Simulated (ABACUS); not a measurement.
# MnPt (P4/mmm) in ABACUS: convergence with smearing sigma

Aim: find how far smearing sigma must go before the results for MnPt settle, at PBE. This setting moves, with any that are tied to it; all else stays.

All numbers are computed with ABACUS 3.10.1; they aren't measurements. Logs are shortened: lines on timing, memory, paths and dates and some standing lists are left out, and cuts for length are marked.

**1. Starting point**

The structure is tetragonal, space group P4/mmm (No. 123). The conventional cell has a = 2.830 Å, b = 2.830 Å, c = 3.660 Å, α = 90.00°, β = 90.00°, γ = 90.00°. Pt (site symmetry 4/mmm) has 8 Mn at 2.71 Å and 4 Pt at 2.83 Å as nearest neighbours. Mn (site symmetry 4/mmm) is surrounded by 8 Pt at 2.71 Å and 4 Mn at 2.83 Å.

**2. With smearing sigma 0.02 Ry**

Input file INPUT:

```
INPUT_PARAMETERS
suffix              MnPt
calculation         scf
basis_type          pw
pseudo_dir          ./
symmetry            1
dft_functional      pbe
ecutwfc             131
pseudo_rcut         7
nspin               2
nbands              23
ks_solver           dav
smearing_method     mp
smearing_sigma      0.02
scf_thr             1e-08
scf_nmax            100
mixing_type         broyden
mixing_beta         0.4
cal_force           1
cal_stress          1
kpar                4
```

Input file STRU:

```
ATOMIC_SPECIES
Pt 195.0840 Pt.upf
Mn 54.9380 Mn.upf

LATTICE_CONSTANT
1.8897261246

LATTICE_VECTORS
2.8300000000 0.0000000000 0.0000000000
0.0000000000 2.8300000000 0.0000000000
0.0000000000 0.0000000000 3.6600000000

ATOMIC_POSITIONS
Direct

Pt
0.0
1
0.5000000000 0.5000000000 0.5000000000 1 1 1 mag 0

Mn
0.0
1
0.0000000000 0.0000000000 0.0000000000 1 1 1 mag 4
```

Input file KPT:

```
K_POINTS
0
Gamma
7 7 6 0 0 0
```

Potentials or basis: PseudoDojo NC SR 0.5 PBE stringent, plane waves.

Run with:

```sh
> OMP_NUM_THREADS=1 mpirun -np 4 abacus > log
```

running log:

```text
ABACUS v3.10.1

               Atomic-orbital Based Ab-initio Computation at UStc

 ------------------------------------------------------------------------------------

 READING GENERAL INFORMATION
                           global_out_dir = OUT.MnPt/
                           global_in_card = INPUT
                               pseudo_dir = ./
                              orbital_dir =
                                    DSIZE = 4
                                    GSIZE = 1

 READING UNITCELL INFORMATION
                                    ntype = 2
                  lattice constant (Bohr) = 1.88973
              lattice constant (Angstrom) = 1

 READING ATOM TYPE 1
                               atom label = Pt
                      L=0, number of zeta = 1
                      L=1, number of zeta = 1
                      L=2, number of zeta = 1
             number of atom for this type = 1
               magnetization of element 1 = 0

 READING ATOM TYPE 2
                               atom label = Mn
                      L=0, number of zeta = 1
                      L=1, number of zeta = 1
                      L=2, number of zeta = 1
             number of atom for this type = 1
               magnetization of element 2 = 4

                        TOTAL ATOM NUMBER = 2
DIRECT COORDINATES
    atom                   x                   y                   z     mag                  vx                  vy                  vz
taud_Pt1            0.5000000000        0.5000000000        0.5000000000  0.0000        0.0000000000        0.0000000000        0.0000000000
taud_Mn1            0.0000000000        0.0000000000        0.0000000000  4.0000        0.0000000000        0.0000000000        0.0000000000

                          Volume (Bohr^3) = 197.811
                             Volume (A^3) = 29.3125

 Lattice vectors: (Cartesian coordinate: in unit of a_0)
                +2.83                  +0                  +0
                   +0               +2.83                  +0
                   +0                  +0               +3.66
 Reciprocal vectors: (Cartesian coordinate: in unit of 2 pi/a_0)
            +0.353357                  -0                  +0
                   -0           +0.353357                  -0
                   +0                  -0           +0.273224
 The esolver type has been set to : ksdft_pw

                PAO radial cut off (Bohr) = 7

 Read in pseudopotential file is Pt.upf
                     pseudopotential type = NC
          exchange-correlation functional = PBE
                 nonlocal core correction = 1
                        valence electrons = 18
                                     lmax = 3
                           number of zeta = 4
                     number of projectors = 8
                           L of projector = 0
                           L of projector = 0
                           L of projector = 1
                           L of projector = 1
                           L of projector = 2
                           L of projector = 2
                           L of projector = 3
                           L of projector = 3
                PAO radial cut off (Bohr) = 7

 Read in pseudopotential file is Mn.upf
                     pseudopotential type = NC
          exchange-correlation functional = PBE
                 nonlocal core correction = 1
                        valence electrons = 15
                                     lmax = 2
[... 157 lines left out ...]

 PARALLEL PW FOR WAVE FUNCTIONS
     PROC   COLUMNS(POT)             PW
        1            341           6063
 --------------- sum -------------------
        1            341           6063

 SETUP NONLOCAL PSEUDOPOTENTIALS IN PLANE WAVE BASIS
 Pt non-local projectors:
 projector 1 L=0
 projector 2 L=0
 projector 3 L=1
 projector 4 L=1
 projector 5 L=2
 projector 6 L=2
 projector 7 L=3
 projector 8 L=3
 Mn non-local projectors:
 projector 1 L=0
 projector 2 L=0
 projector 3 L=1
 projector 4 L=1
 projector 5 L=2
 projector 6 L=2
      TOTAL NUMBER OF NONLOCAL PROJECTORS = 50

 Init Non-Local PseudoPotential table :
 Init Non-Local-Pseudopotential done.

                                     npwx = 5032

 Make real space PAO into reciprocal space.
       max mesh points in Pseudopotential = 701
     dq(describe PAO in reciprocal space) = 0.01
                                    max q = 1378

 number of pseudo atomic orbitals for Pt is 4
WARNING: norm of atomic wavefunction # 3 of atomic type Pt is 0.999881, renormalized
WARNING: norm of atomic wavefunction # 4 of atomic type Pt is 0.997439, renormalized

 number of pseudo atomic orbitals for Mn is 4
WARNING: norm of atomic wavefunction # 3 of atomic type Mn is 0.999955, renormalized
WARNING: norm of atomic wavefunction # 4 of atomic type Mn is 0.995636, renormalized

 -------------------------------------------
 SELF-CONSISTENT
 -------------------------------------------
                                 init_chg = atomic

 PW ALGORITHM --------------- ION=   1  ELEC=   1--------------------------------

          total magnetism (Bohr mag/cell) = 3.04509
       absolute magnetism (Bohr mag/cell) = 3.11776
                        nelec for spin up = 18.0225
                      nelec for spin down = 14.9775
[... 177 lines left out ...]
 Density error is 9.89345367338e-09
                          Error Threshold = 2.93341631698e-10
----------------------------------------------------------
     Energy           Rydberg                 eV
----------------------------------------------------------
 E_KohnSham     -480.4755596636      -6537.2053611636
 E_KS(sigma->0) -480.4754906481      -6537.2044221598
 E_Harris       -480.4750466903      -6537.1983818037
 E_band         -27.0669726898       -368.2650561923
 E_one_elec     -147.4073967831      -2005.5805235965
 E_Hartree      93.5879471699        1273.3293456331
 E_xc           -85.1410901478       -1158.4039599420
 E_Ewald        -341.5148128561      -4646.5474062470
 E_entropy(-TS) -0.0002070464        -0.0028170112
 E_descf        0.0000000000         0.0000000000
 E_exx          0.0000000000         0.0000000000
 E_Fermi        1.4286810615         19.4382030616
----------------------------------------------------------

 charge density convergence is achieved
 final etot is -6537.2053612 eV
 EFERMI = 19.438203062 eV

 STATE ENERGY(eV) AND OCCUPATIONS    NSPIN == 2
SPIN UP :
 1/10 kpoint (Cartesian) = 0.0000 0.0000 0.0000 (5013 pws)
       1       -79.1128     0.00340136
       2       -61.5647     0.00340136
       3       -33.2953     0.00340136
       4       -33.1866     0.00340136
       5       -33.1866     0.00340136
       6       -30.2669     0.00340136
[... 140 lines left out ...]
      22        29.3161   -3.85617e-88
      23        30.7644   -4.42153e-88

[... levels at 14 further k points ...]

------------------------------------------------------------------------------------------
 TOTAL-FORCE (eV/Angstrom)
------------------------------------------------------------------------------------------
                       Pt1         0.0000000000         0.0000000000         0.0000000000
                       Mn1         0.0000000000         0.0000000000         0.0000000000
------------------------------------------------------------------------------------------

----------------------------------------------------------------
 TOTAL-STRESS (KBAR)
----------------------------------------------------------------
        75.3087257225         0.0000000000        -0.0000000000
         0.0000000000        75.3087257225         0.0000000000
         0.0000000000        -0.0000000000         0.9565516633
----------------------------------------------------------------
 TOTAL-PRESSURE: 50.524668 KBAR

 --------------------------------------------
 !FINAL_ETOT_IS -6537.2053611635574271 eV
 --------------------------------------------
```

stdout:

```text
ABACUS v3.10.1

               Atomic-orbital Based Ab-initio Computation at UStc

%%%%%%%%%%%%%%%%%%%%%%%%%%%%%%%%%%%%%%%%%%%%%%%%%%%%%%%%%%%%%%%%%%%%%%%%%%%%%%%%%%%%%%%%%%%%%%%%%%%%%%%%%
 Warning: the number of valence electrons in pseudopotential > 10 for Pt: [Xe] 4f14 5d9 6s1
[... 39 lines left out ...]
 TOTAL-STRESS (KBAR)
----------------------------------------------------------------
        75.3087257225         0.0000000000        -0.0000000000
         0.0000000000        75.3087257225         0.0000000000
         0.0000000000        -0.0000000000         0.9565516633
----------------------------------------------------------------
 TOTAL-PRESSURE: 50.524668 KBAR
```

It took 32 s on 4 MPI ranks of Intel Xeon 6975P-C (Granite Rapids), shared host; peak memory 0.68 GiB.

Results:

- Free energy: -6537.2054 eV
- Pressure: 5.1 GPa
- Band gap on the k mesh: none (metal or under the smearing width)
- Net moment: 4.25 μB per cell
- Absolute moment: 4.33 μB per cell

**3. With smearing sigma 0.015 Ry**

INPUT: that of step 2 with these lines changed.

```diff
@@ -13,3 +13,3 @@
 smearing_method     mp
-smearing_sigma      0.02
+smearing_sigma      0.015
 scf_thr             1e-08
```

STRU is that of step 2.

KPT is that of step 2.

Potentials or basis: PseudoDojo NC SR 0.5 PBE stringent, plane waves.

Run with:

```sh
> OMP_NUM_THREADS=1 mpirun -np 4 abacus > log
```

Run time: 35 s. Hardware: 4 MPI ranks of Intel Xeon 6975P-C (Granite Rapids), shared host; peak memory 0.68 GiB.

Results:

```yaml
Free_energy: -6537.2045 eV
Pressure: 5.2 GPa
Band_gap_on_the_k_mesh: none (metal or under the smearing width)
Net_moment: 4.27 μB per cell
Absolute_moment: 4.35 μB per cell
```

**4. With smearing sigma 0.01 Ry**

INPUT: that of step 3 with these lines changed.

```diff
@@ -13,3 +13,3 @@
 smearing_method     mp
-smearing_sigma      0.015
+smearing_sigma      0.01
 scf_thr             1e-08
```

STRU is that of step 3.

KPT is that of step 3.

Run with:

```sh
> OMP_NUM_THREADS=1 mpirun -np 4 abacus > log
```

Wall time 32 s (4 MPI ranks of Intel Xeon 6975P-C (Granite Rapids), shared host); peak memory 0.68 GiB.

Results:

| Property | Result |
| --- | --- |
| Free energy | -6537.2037 eV |
| Pressure | 5.3 GPa |
| Band gap on the k mesh | none (metal or under the smearing width) |
| Net moment | 4.28 μB per cell |
| Absolute moment | 4.36 μB per cell |

**5. With smearing sigma 0.007 Ry**

INPUT: that of step 4 with these lines changed.

```diff
@@ -13,3 +13,3 @@
 smearing_method     mp
-smearing_sigma      0.01
+smearing_sigma      0.007
 scf_thr             1e-08
```

STRU is that of step 4.

KPT is that of step 4.

Run with:

```sh
> OMP_NUM_THREADS=1 mpirun -np 4 abacus > log
```

It took 33 s on 4 MPI ranks of Intel Xeon 6975P-C (Granite Rapids), shared host; peak memory 0.68 GiB.

What came out:

```yaml
Free_energy: -6537.2034 eV
Pressure: 5.3 GPa
Band_gap_on_the_k_mesh: none (metal or under the smearing width)
Net_moment: 4.28 μB per cell
Absolute_moment: 4.36 μB per cell
```

**6. With smearing sigma 0.005 Ry**

INPUT: that of step 5 with these lines changed.

```diff
@@ -13,3 +13,3 @@
 smearing_method     mp
-smearing_sigma      0.007
+smearing_sigma      0.005
 scf_thr             1e-08
```

STRU is that of step 5.

KPT is that of step 5.

Potentials or basis: PseudoDojo NC SR 0.5 PBE stringent, plane waves.

Run with:

```sh
> OMP_NUM_THREADS=1 mpirun -np 4 abacus > log
```

It took 34 s on 4 MPI ranks of Intel Xeon 6975P-C (Granite Rapids), shared host; peak memory 0.68 GiB.

The run converged. Its results:

```
Free energy            : -6537.2033 eV
Pressure               : 5.3 GPa
Band gap on the k mesh : none (metal or under the smearing width)
Net moment             : 4.28 μB per cell
Absolute moment        : 4.36 μB per cell
```

**7. With smearing sigma 0.003 Ry**

INPUT: that of step 6 with these lines changed.

```diff
@@ -13,3 +13,3 @@
 smearing_method     mp
-smearing_sigma      0.005
+smearing_sigma      0.003
 scf_thr             1e-08
```

STRU is that of step 6.

KPT is that of step 6.

Run with:

```sh
> OMP_NUM_THREADS=1 mpirun -np 4 abacus > log
```

Run time: 35 s. Hardware: 4 MPI ranks of Intel Xeon 6975P-C (Granite Rapids), shared host; peak memory 0.68 GiB.

Results (log left out):

```
Free energy            : -6537.2032 eV
Pressure               : 5.4 GPa
Band gap on the k mesh : none (metal or under the smearing width)
Net moment             : 4.29 μB per cell
Absolute moment        : 4.37 μB per cell
```

**8. With smearing sigma 0.002 Ry**

INPUT: that of step 7 with these lines changed.

```diff
@@ -13,3 +13,3 @@
 smearing_method     mp
-smearing_sigma      0.003
+smearing_sigma      0.002
 scf_thr             1e-08
```

STRU is that of step 7.

KPT is that of step 7.

Run with:

```sh
> OMP_NUM_THREADS=1 mpirun -np 4 abacus > log
```

It took 32 s on 4 MPI ranks of Intel Xeon 6975P-C (Granite Rapids), shared host; peak memory 0.68 GiB.

The run converged. Its results:

```yaml
Free_energy: -6537.2031 eV
Pressure: 5.3 GPa
Band_gap_on_the_k_mesh: none (metal or under the smearing width)
Net_moment: 4.28 μB per cell
Absolute_moment: 4.36 μB per cell
```

**9. With smearing sigma 0.001 Ry**

INPUT: that of step 8 with these lines changed.

```diff
@@ -13,3 +13,3 @@
 smearing_method     mp
-smearing_sigma      0.002
+smearing_sigma      0.001
 scf_thr             1e-08
```

STRU is that of step 8.

KPT is that of step 8.

Potentials or basis: PseudoDojo NC SR 0.5 PBE stringent, plane waves.

Run with:

```sh
> OMP_NUM_THREADS=1 mpirun -np 4 abacus > log
```

It took 35 s on 4 MPI ranks of Intel Xeon 6975P-C (Granite Rapids), shared host; peak memory 0.68 GiB.

It converged, with:

```yaml
Free_energy: -6537.2031 eV
Pressure: 5.1 GPa
Band_gap_on_the_k_mesh: none (metal or under the smearing width)
Net_moment: 4.26 μB per cell
Absolute_moment: 4.34 μB per cell
```

**10. The series at a glance**

```
smearing sigma  energy less the tightest run, at zero smearing (meV/atom)  pressure (GPa)  absolute moment (μB)  SCF cycles  CPU time (s)
       0.02 Ry                                                      -0.69            5.05                  4.33          12           130
      0.015 Ry                                                      -0.25            5.22                  4.35          13           140
       0.01 Ry                                                      -0.12            5.31                  4.36          13           130
      0.007 Ry                                                      -0.10            5.29                  4.36          13           130
      0.005 Ry                                                      -0.09            5.30                  4.36          13           140
      0.003 Ry                                                      -0.07            5.36                  4.37          13           140
      0.002 Ry                                                      -0.02            5.26                  4.36          13           130
      0.001 Ry                                                       0.00            5.09                  4.34          13           140
```

Against the tightest run, the energy stays within 1 meV/atom from 0.02 Ry on; the absolute moment stays within 0.02 μB from 0.002 Ry on. Not settled before the last step: the pressure (to 0.1 GPa). Narrower smearing needs a denser k mesh, so at a fixed mesh the narrowest width isn't the most accurate. The tightest run that finished is the yardstick and may itself not be fully converged.
